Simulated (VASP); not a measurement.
# Change of the density on joining parts: k mesh in 8 materials

VASP 6.6.1, change of the density on joining parts with PBEsol. Wanted: electrons moved within 0.01 per cell; change half way within 0.002 e/Å³.

Each entry is the loosest tested value from which on all tighter ones lie within half of the tolerance of the tightest run of that material's series.

| Material | Electrons moved: mesh (spacing, 1/Å) | Change half way: mesh (spacing, 1/Å) |
|---|---|---|
| PtSe₂ (P-3m1) | 9 × 9 × 6 (0.22) | 7 × 7 × 4 (0.31) |
| AlN (P6_3mc) | 10 × 10 × 6 (0.23) | > 10 × 10 × 6 (< 0.23) |
| GaAs (F-43m) | 7 × 7 × 7 (0.27) | 7 × 7 × 7 (0.27) |
| CdTe (F-43m) | 6 × 6 × 6 (0.28) | 6 × 6 × 6 (0.28) |
| MoS₂ (R3m) | 8 × 8 × 8 (0.29) | 10 × 10 × 10 (0.23) |
| MgO (Fm-3m) | 9 × 9 × 9 (0.29) | ≤ 4 × 4 × 4 (≥ 0.65) |
| SnSe₂ (P-3m1) | 6 × 6 × 4 (0.32) | 5 × 5 × 3 (0.38) |
| InSe (C2/m) | 4 × 4 × 3 (0.44) | > 7 × 7 × 6 (< 0.23) |

A ≤ means that even the loosest run tried was enough; a > means that the value before the tightest run was still off, so the need isn't settled.

The spacing is the largest over the three reciprocal axes, with the factor 2π.

Time and hardware: 8 timed runs behind this (PBEsol relaxation; inputs of 2 to 4 atoms) took 2.4 to 30 min of wall time each (median 3.3 min), on 2 to 4 MPI ranks of various Intel Xeon processors. The hosts were shared with other jobs, which can slow a run.
